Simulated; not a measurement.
BaFeO3:

```
Ba Fe O
1.0
     4.02000    0.00000    0.00000
     0.00000    4.02000    0.00000
     0.00000    0.00000    4.02000
Ba Fe O
1 1 3
Direct
  0.00000 0.00000 0.00000
  0.50000 0.50000 0.50000
  0.50000 0.00000 0.50000
  0.00000 0.50000 0.50000
  0.50000 0.50000 0.00000
```

| Item | Value |
| --- | --- |
| Program | unnamed code |
| Task | relaxation of cell and atoms |
| Functional | PBE |
| Potentials or basis | built-in PAW |
| Cutoff | 420 eV (not typed: the program's choice for these potentials) |
| k mesh | 7 × 7 × 7 |
| Occupations | fermi-dirac, width 0.05 eV |
| Spin | collinear spin, ferromagnetic start |
| Starting moments | [0.0, 3.0, 0.0, 0.0, 0.0] μB |

At the start: volume 12.99 Å³/atom.

Problem. Where does the relaxation end?

Solution. It ends after 7 steps and the volume is 12.40 Å³/atom (-4.5 %); space group Pm-3m (No. 221, to 0.05 Å); moment 3.83 μB per cell.

The path:
```
step  energy change (eV)  largest force (eV/Å)  volume (Å³)
   1              0.0000                0.0000        64.96
   2             -0.0623                0.0000        62.52
   3             -0.0651                0.0000        62.09
   4             -0.0650                0.0000        62.12
   5             -0.0570                0.0000        62.12
   6             -0.0574                0.0000        62.02
   7             -0.0569                0.0000        62.02
```

Final structure:
```
Ba Fe O
1.0
     3.95840    0.00000    0.00000
     0.00000    3.95840    0.00000
     0.00000    0.00000    3.95840
Ba Fe O
1 1 3
Cartesian
  0.0000 0.0000 0.0000
  1.9792 1.9792 1.9792
  1.9792 0.0000 1.9792
  0.0000 1.9792 1.9792
  1.9792 1.9792 0.0000
```

Caveat: the plane-wave basis is chosen anew once the cell has moved, so the energies of steps on either side of that aren't comparable; the pressure holds a Pulay correction of +0.6 GPa for the finite cutoff; a cell with one magnetic atom can't hold antiferromagnetic order, which such compounds often take.

Time and hardware: a run of the PBE cell relaxation behind this (5 atoms in its input) took 42 s of wall time on one thread of Intel Xeon at 2.3 GHz, with a peak memory of 0.45 GiB. Launch command: `dft run input.yaml --threads 1 --pin off --max-ram 3584MiB --backend cpu --events-out ev --progress --plain --runs-dir out`. The host was shared, so the time is rough. The program was a development build.
